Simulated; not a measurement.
## HfO2 with Ce replacing Hf — gradients around a point defect

Defect: Ce replacing Hf, neutral cell, 48 atoms; a supercell of HfO2 (baddeleyite type, P2_1/c) built from a structure deposited in the COD, with the ions relaxed around the defect (PBE).

```
Ce Hf O
1.0
    -5.97666    5.18570    5.21387
     4.25934   -5.18570    5.21387
     5.97666    5.18570   -5.21387
Ce Hf O
1 15 32
Direct
  0.12159 0.24033 0.15109
  0.62271 0.74170 0.15753
  0.62535 0.24258 0.65999
  0.12416 0.74258 0.65884
  0.41788 0.50910 0.63358
  0.91344 0.00487 0.62492
  0.91515 0.51242 0.13439
  0.41926 0.00528 0.13138
  0.87112 0.74907 0.83507
  0.37472 0.25741 0.83993
  0.37638 0.76159 0.34243
  0.87512 0.25904 0.34222
  0.58554 0.49285 0.36716
  0.08376 0.99430 0.37046
  0.08372 0.49316 0.86716
  0.58053 0.99180 0.86622
  0.62013 0.46334 0.60212
  0.12006 0.96448 0.60225
  0.12067 0.48077 0.10394
  0.62031 0.96248 0.10165
  0.13905 0.28705 0.41602
  0.63880 0.78636 0.40422
  0.63685 0.28853 0.90549
  0.13911 0.78522 0.90639
  0.39148 0.54900 0.40793
  0.87776 0.03591 0.39619
  0.87786 0.53378 0.89561
  0.37913 0.03607 0.89702
  0.85942 0.70662 0.58661
  0.36306 0.21415 0.59405
  0.36249 0.71405 0.09321
  0.85220 0.21815 0.09376
  0.35073 0.20566 0.21670
  0.83816 0.70567 0.21321
  0.84099 0.20449 0.71169
  0.33918 0.70535 0.70917
  0.50243 0.54428 0.88392
  0.00079 0.02651 0.86902
  0.00758 0.54576 0.38577
  0.50679 0.04502 0.38515
  0.66344 0.79731 0.79638
  0.15977 0.29445 0.79187
  0.16284 0.80001 0.29939
  0.66181 0.29449 0.28929
  0.49229 0.45324 0.11420
  0.99151 0.94081 0.11244
  0.99428 0.45561 0.61542
  0.49861 0.95730 0.61753
```

Atom numbers follow the list; atoms alike are taken as one site, whose name carries the number of the first.

The defect sits at fractional position (0.1216, 0.2403, 0.1511).

All values are calculated (DFT, PBE, plane waves and PAW (field gradients read without the response of the frozen cores, which leaves them typically 4 to 6 % off), scalar-relativistic, 420 eV cutoff, Γ-centred 3×4×3 k-points, Fermi–Dirac smearing 0.01 eV), not measured.

V_zz is the principal component of the electric field gradient with the largest magnitude, η = (V_xx − V_yy)/V_zz and C_Q = eQV_zz/h.

Moments used: Q(17O) = -25.58 mb; Q(177Hf) = 3365 mb. A dash for C_Q marks nuclei without such a moment.

Q: What gradients do the nuclei at and around the defect feel?

A: The run is not spin-polarised.

```tsv
site	atoms alike	distance (Å)	to the next image (Å)	V_zz (10²¹ V/m²)	η	C_Q (MHz)
Ce	1	0.00	8.50	13.10	0.46	–
O38	1	2.13	6.91	1.92	0.57	-1.18
O33	1	2.15	7.50	-1.06	0.66	0.654
O19	1	2.24	6.31	-1.76	0.48	1.09
O46	1	2.27	6.55	1.88	0.62	-1.16
O32	1	2.32	7.21	0.67	0.55	-0.416
O21	1	2.32	7.18	-1.43	0.63	0.885
O25	1	2.37	6.17	-2.41	0.42	1.49
Hf9	1	3.35	5.93	12.24	0.27	996
Hf2	1	5.26	5.31	12.69	0.45	1033
O37	1	5.41	5.62	-1.44	0.88	0.893
```

The nearest sites are listed, then the nearest (where missing) and the farthest of each element: 11 of 48 sites, with |V_zz| up to 14.53 on the others.

In the pure host the sites of Hf and O aren't cubic and carry a gradient already, which isn't given here, so their values aren't the defect's effect alone.

The impurity has 7 O at 2.13–2.37 Å.

The defect repeats with the cell of 48 atoms, so it feels its images. Hf2 and O37 lie about as near to a second image as to the first, so V_zz and η there (zeros too) aren't those beside a lone defect. Without spin–orbit coupling the gradients at and beside Ce and Hf can be off by some per cent, at some sites by more. The cell keeps the host's lattice, and with the defect in it the PBE pressure is 8 GPa. Where η is near 1 the sign of V_zz means little.

Run time: the run behind this (48 atoms in its input) took 9.9 min (wall time) on 4 threads of Intel Xeon 6975P-C (Granite Rapids), with a peak memory of 6.6 GiB. Command: `dft run input.yaml --threads 4 --pin off --max-ram 8192MiB --backend cpu --events-out ev --progress --plain --runs-dir out`. The machine was shared, so the time is rough. The program was a development build.
